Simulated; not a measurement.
**BaAs2Pd2: further runs on the relaxed cell**

One table from this session's results is given with a row withheld; the runs are named, their logs left out.

Program: an electronic-structure code. Level of theory: DFT PBEsol, scalar-relativistic, plane waves, PAW. These are calculated values, not measurements.

1 further run of the same task is left out (set aside as unsound or not needed).

**The system as given**

Symmetry: I4/mmm, No. 139, tetragonal system. The conventional cell has a = 4.443 Å, b = 4.443 Å, c = 10.415 Å, α = 90.00°, β = 90.00°, γ = 90.00°. Around Ba (site symmetry 4/mmm) lie 10 As at 3.42 to 3.86 Å and 8 Pd at 3.42 Å. As (site symmetry 4mm) is surrounded by 4 Pd at 2.55 Å and 1 As at 2.70 Å and 4 Ba at 3.42 Å. Pd (site symmetry -4m2) has 4 As at 2.55 Å as nearest neighbours.

Structure file:

```xyz
5
Lattice="-2.2213 2.2213 5.2074 2.2213 -2.2213 5.2074 2.2213 2.2213 -5.2074" Properties=species:S:1:pos:R:3 pbc="T T T"
Ba    0.0000    0.0000    0.0000
As    0.0000    0.0000    6.5560
As    0.0000    0.0000    3.8588
Pd    2.2213    0.0000    2.6037
Pd    0.0000    2.2213    2.6037
```

It goes back to an entry of the Materials Project.

It is the result of an earlier relaxation at this level (volume 20.56 Å³/atom; gap on the mesh: none (metal)).

The first run:

Input file input.yaml:

```yaml
crystal:
  lattice:
    - [-2.1988712049, 2.1988712049, 5.1547984674]
    - [2.1988712049, -2.1988712049, 5.1547984674]
    - [2.1988712049, 2.1988712049, -5.1547984674]
  atoms:
    - { symbol: Ba, position: [0.0, 0.0, 0.0] }
    - { symbol: As, position: [0.6294908242, 0.6294908242, 0.0] }
    - { symbol: As, position: [0.3705091758, 0.3705091758, 0.0] }
    - { symbol: Pd, position: [0.25, 0.75, 0.5] }
    - { symbol: Pd, position: [0.75, 0.25, 0.5] }
basis:
  ecutwfc: 420
kpoints:
  mp_grid: { grid: [12, 12, 12] }
hamiltonian:
  xc: pbesol
scf:
  occupations: { method: gaussian, width: 0.1 }
output:
  forces: true
  stress: true
  eigenvalues: true
  write_density: true
  write_potential: true
  elf: true
  volumetric_format: npy
relax:
  adjacent_minimum: "off"
  f_tol: 0.01
  max_steps: 30
  cell: { stress_tol: 0.1, fix: [volume] }
```

Launch:

```bash
$ dft run input.yaml --threads 2 --pin off --max-ram 5120MiB --backend cpu --events-out ev --progress --plain --runs-dir out
```

Among the steps run: Point at V/V0 = 0.97; Point at V/V0 = 1.03; Volume × 0.94; Volume × 1.06; The cell scaled to 0.91 of its volume; Volume × 1.10; Volume × 0.88.

One table of the session follows, with a row left open; its other results are not shown here.

It belongs to the step «Fit of the equation of state». 

```
volume (Å³/atom)  energy above the lowest point (meV/atom)  pressure (GPa)
          18.089                                     100.0           15.04
          18.706                                         ?               ?
          19.322                                      21.4            6.00
          19.939                                       4.9            2.67
          20.556                                       0.0            0.01
          21.172                                       4.2           -2.12
          21.789                                      15.4           -3.46
          22.611                                      31.9           -3.65
```

Estimate the missing values for volume (Å³/atom) = 18.706.

Worked estimate for «energy above the lowest point (meV/atom)». A straight line through the neighbours (18.089, 100.0) and (19.322, 21.4) gives 100.0 + (21.4 − 100.0) × (18.706 − 18.089) / (19.322 − 18.089) = 60.7; a parabola fitted to 3 rows on both sides gives 53.1.

The run gave: energy above the lowest point (meV/atom): 52.0; pressure (GPa): 10.08. In «energy above the lowest point (meV/atom)» the line misses by +8.7 and the parabola by +1.1.

Wall-clock times with 5 atoms in the input, where recorded: PBEsol fixed-volume relaxation (7 runs), 71 s to 2.9 min each; PBEsol cell relaxation, 2.4 min. They ran on 2 threads of Arm Neoverse V2. The times give a sense of scale, and aren't a controlled comparison. The hosts were shared with other jobs. The program was a development build.
